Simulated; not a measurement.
Pd₂B: enthalpy against pressure

Pd₂B, Pnnm, a = 4.701 Å, b = 5.081 Å, c = 3.117 Å. The structure is a COD entry; whether it is the stable form wasn't checked. The program: PBEsol, PAW, 420 eV, Γ-centred 8×8×12 mesh on 6 atoms, Gaussian smearing 0.10 eV; no spin polarisation. Cell and atoms are relaxed at each pressure, and no other structure is tried, so the rows at high pressure may lie past a change of phase. y is the enthalpy over the state at zero pressure; there V0 = 12.409 Å³/atom. The pressures are the targets, met within 0.05 GPa.

```tsv
P (GPa)	y (eV/atom)
-3.0	-0.2342
0.0	0.0000
3.0	0.2306
8.0	0.6080
15.0	1.1234
30.0	?
60.0	4.1794
```

Q: Fit y = c1 P + c2 P² + c3 P³ to the other rows, say what c1 and c2 mean, and predict the missing value.

A: Least squares on the rows shown. y = 0.077434 P − 0.00018314 P² + 8.9195×10⁻⁷ P³. Since dH/dP = V, c1 is V0: 0.077434 eV/GPa × 160.2 = 12.405 Å³ against 12.409; c2 = −V0/(2B0) gives B0 = 211 GPa, where a Birch–Murnaghan fit to the volumes of the same runs (not shown) gives 198 GPa: a cubic over this range folds the higher terms into c2. At P = 30.0 the fit asked for gives 2.1823 eV/atom. The run gave 2.1857 eV/atom, so the fit is 0.0034 eV/atom too low, 0.077 % of the span of the series, against an rms of 0.0001 eV/atom on the fitted rows. With a term in P⁴ added, a fit to the same known rows predicts 2.1878 eV/atom, a smaller miss on the other side.

Run times: 7 of the runs behind this (inputs of 6 atoms) needed 2 to 2.8 min of wall time each (median 2.1 min), on one thread of Arm Neoverse V2. Among them: PBEsol cell relaxation, 2.8 min. Launch command: `dft run input.yaml --threads 1 --pin off --max-ram 2560MiB --backend cpu --events-out ev --progress --plain --runs-dir out`. The hosts were shared, and the program was a development build.
